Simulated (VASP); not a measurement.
ZrTiO4:

```
CELL_PARAMETERS angstrom
4.72724 0.00000 0.00000
0.00000 5.07942 0.00000
0.00000 0.00000 5.62972
ATOMIC_POSITIONS crystal
Zr 0.00000 0.50000 0.42204
Zr 0.50000 0.00000 0.57796
Ti 0.00000 0.00000 0.06994
Ti 0.50000 0.50000 0.93006
O 0.73678 0.17718 0.87497
O 0.76322 0.67718 0.12503
O 0.23678 0.32282 0.12503
O 0.26322 0.82282 0.87497
O 0.28260 0.33969 0.64960
O 0.21740 0.83969 0.35040
O 0.78260 0.16031 0.35040
O 0.71740 0.66031 0.64960
```

The cell comes from a database or a generator and needn't be the stable form of this composition.

Base run:

| Property | Result |
| --- | --- |
| Program | VASP 6.6.1 |
| Functional | PBEsol |
| Potentials or basis | VASP PAW PBE potentials, release 64 (Zr_sv, Ti_sv, O) |
| Cutoff | 700 eV |
| k mesh | 4 × 4 × 4 |
| Occupations | gaussian, width 0.02 eV |
| Spin | no spin polarisation |

Its results: band gap on the k mesh 2.76 eV, direct; pressure 0.0 GPa; largest force 0.007 eV/Å.

Q: After a change of settings the same cell gave: band gap on the k mesh 3.21 eV, direct; pressure 2.9 GPa; largest force 0.060 eV/Å. Which change was it?
A. potentials or basis from VASP PAW PBE potentials, release 64 (Zr_sv, Ti_sv, O) to VASP PAW PBE potentials, release 64 (Zr_sv, Ti_sv, O_h); cutoff from 700 eV to 900 eV
B. cutoff from 700 eV to 520 eV; occupations from gaussian, width 0.02 eV to gaussian, width 0.5 eV
C. functional from PBEsol to r2SCAN; cutoff from 700 eV to 520 eV
D. cutoff from 700 eV to 520 eV; k mesh from 4 × 4 × 4 to 6 × 6 × 6

A: C.

r2SCAN gives the wider gap, since meta-GGAs in the generalised Kohn-Sham scheme recover part of the derivative discontinuity.

Caveats: the PAW data sets were made with another functional, which shifts forces and pressure a little.

Wall-clock times with 12 atoms in the input: PBEsol single point (4 runs), 4.5 to 11 min each; r2SCAN single point, 18 min. They ran on one MPI rank of Intel Xeon Platinum 8375C (Ice Lake). Launch command: `mpirun -np 1 vasp_std > vasp.out`. The times give a sense of scale, and aren't a controlled comparison. The hosts were shared with other jobs.
